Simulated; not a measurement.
## SnP under changes of volume

One of the cells (21.470 Å³/atom); the others are scaled copies at fixed shape and fractional positions:

```
Sn P
1.0
     0.00000    2.77934    2.77934
     2.77934    0.00000    2.77934
     2.77934    2.77934    0.00000
Sn P
1 1
Direct
  0.50000 0.50000 0.50000
  0.00000 0.00000 0.00000
```

The cell comes from a database or a generator and needn't be the stable form of this composition.

| Quantity | Value |
| --- | --- |
| Program | unnamed code |
| Functional | PBE |
| Potentials or basis | all-electron LAPW, scalar-relativistic |
| Cutoff | 209 eV (chosen from the basis error) |
| Basis error allowed | 0.0005 eV/atom |
| k mesh | 8 × 8 × 8 |
| Occupations | fermi-dirac, width 0.05 eV |
| Spin | no spin polarisation |

```tsv
volume (Å³/atom)	energy over the lowest point (meV/atom)	pressure (GPa)
20.181	?	?
20.611	17.51	4.9
21.040	7.09	3.0
21.470	1.47	1.3
21.899	0.00	-0.1
22.328	2.04	-1.4
22.758	7.24	-2.5
```

**Question.** What does the run at 20.181 Å³/atom give?

**Answer.** Energy over the lowest point 33.33 meV/atom; pressure 7.0 GPa.

Worked out: A Birch-Murnaghan fit of order 3 (a polynomial in V^(-2/3)) to the other rows has its minimum at 21.85 Å³/atom with B0 = V·E''(V) = 69 GPa and B' = 6.5. It gives 33.47 meV/atom at 20.181 Å³/atom, against the run's 33.33, and -dE/dV = 7.1 GPa, against 7.0.

Energies are extrapolated to zero smearing.

Time and hardware: 7 timed runs behind this (PBE single point; inputs of 2 atoms) needed 3.3 to 3.7 s of wall time each (median 3.5 s), on one thread of Intel Xeon 6975P-C (Granite Rapids). Launch command: `dft run input.yaml --threads 1 --pin off --max-ram 2560MiB --backend cpu --events-out ev --progress --plain --runs-dir out`. The hosts were shared with other jobs. The program was a development build.
